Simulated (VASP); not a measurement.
The system is P2W.

```
CELL_PARAMETERS angstrom
4.25000 -1.58400 0.00000
4.25000 1.58400 0.00000
-3.66134 0.00000 6.50659
ATOMIC_POSITIONS crystal
W 0.15820 0.15820 0.70650
W 0.84180 0.84180 0.29350
P 0.40120 0.40120 0.60320
P 0.59880 0.59880 0.39680
P 0.86200 0.86200 0.97590
P 0.13800 0.13800 0.02410
```

| Property | Result |
| --- | --- |
| Program | VASP 6.6.1 |
| Task | single point |
| Functional | PBE |
| Potentials or basis | VASP PAW PBE potentials, release 64 (W_sv, P) |
| Cutoff | 520 eV |
| k mesh | 9 × 9 × 4 |
| Occupations | fermi-dirac, width 0.05 eV |
| Spin | no spin polarisation |

On this cell: pressure 3.4 GPa; largest force 0.165 eV/Å; band gap on the k mesh none (metal or under the smearing width).

The same run follows on a disturbed copy (atoms moved at random, drawn with an rms of 0.05 Å):

```xyz
6
Lattice="4.2500 -1.5840 0.0000 4.2500 1.5840 0.0000 -3.6613 0.0000 6.5066" Properties=species:S:1:pos:R:3 pbc="T T T"
W    -1.2826   -0.0031    4.6221
W     6.0631    0.0194    1.9002
P     1.1558   -0.0674    3.9519
P     3.6223   -0.0056    2.6184
P     3.7912   -0.0277    6.3242
P     1.1299    0.0076    0.1443
```

Task: What changes?

Result: The energy (extrapolated to zero smearing) moves by +15.0 meV/atom; pressure 3.8 GPa; largest force 1.175 eV/Å; band gap on the k mesh none (metal or under the smearing width).

Forces on the atoms (eV/Å):
```
W    0.574 -0.454 -0.919
W    0.242 -0.454  0.472
P    0.055  0.544 -0.385
P   -0.034  0.141 -0.188
P   -0.120  0.256  0.522
P   -0.717 -0.033  0.500
```

Stress tensor (GPa, compression positive):
```
 2.78  0.23 -0.45
 0.23  3.35 -0.23
-0.45 -0.23  5.21
```

Cost: of two timed runs behind this (PBE single point; inputs of 6 atoms), the shorter needed 5.5 min of wall time and the longer 9.9 min, on one MPI rank of Intel Xeon Platinum 8259CL (Skylake/Cascade Lake). Launch command: `mpirun -np 1 vasp_std > vasp.out`. The hosts were shared, so the times are rough.
